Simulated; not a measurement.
## ZrTiCu: what symmetry allows forces and stress to be

```xyz
3
Lattice="-1.5199 1.5199 5.4583 1.5199 -1.5199 5.4583 1.5199 1.5199 -5.4583" Properties=species:S:1:pos:R:3 pbc="T T T"
Zr    0.0000    0.0000    3.6585
Ti    0.0000    0.0000    7.2171
Cu    0.0000    0.0000    0.0409
```

Theory: DFT PBE, scalar-relativistic, plane waves, PAW.

Cutoff 420 eV; k points 20×20×20 on the computed 3-atom cell (Γ-centred); Gaussian smearing, width 0.10 eV; no spin polarisation.

This distorted cell has space group I4mm, with 8 operations.

Question: Without a calculation: in which directions can each atom feel a force?

Answer: A force must be left unchanged by every operation that keeps its atom in place, so it lies in the space that those operations leave fixed. Atoms that the group maps onto each other feel forces of one size.
| atom | site symmetry | operations at the site | equivalent to atom | allowed force (Cartesian) |
| --- | --- | --- | --- | --- |
| Zr1 | 4mm | 8 | 1 | along (0.00, 0.00, 1.00) |
| Ti2 | 4mm | 8 | 2 | along (0.00, 0.00, 1.00) |
| Cu3 | 4mm | 8 | 3 | along (0.00, 0.00, 1.00) |

That leaves 3 independent force components of 9, tied by 1 condition that the forces sum to zero, so 2 remain. A relaxation in this cell that keeps the symmetry moves the atoms in these directions alone.

Question: And the stress tensor?

Answer: It must be invariant under the point group, which leaves 2 independent components: yz, xz, xy vanish; xx = yy.

Question: Do the computed values obey this?

Answer: Yes. Forces (eV/Å):
```
Zr1  0.000  0.000  0.632
Ti2  0.000  0.000 -1.275
Cu3  0.000  0.000  0.644
```

Stress (GPa, compression positive, xx yy zz yz xz xy): 5.91 5.91 5.70 0.00 0.00 0.00. The program imposes the same operations on density, forces and stress, so this confirms the analysis and is no independent test of the calculation.

The PBE single point behind this (3 atoms in its input) took 62 s on one thread (processor not recorded). The program was a development build.
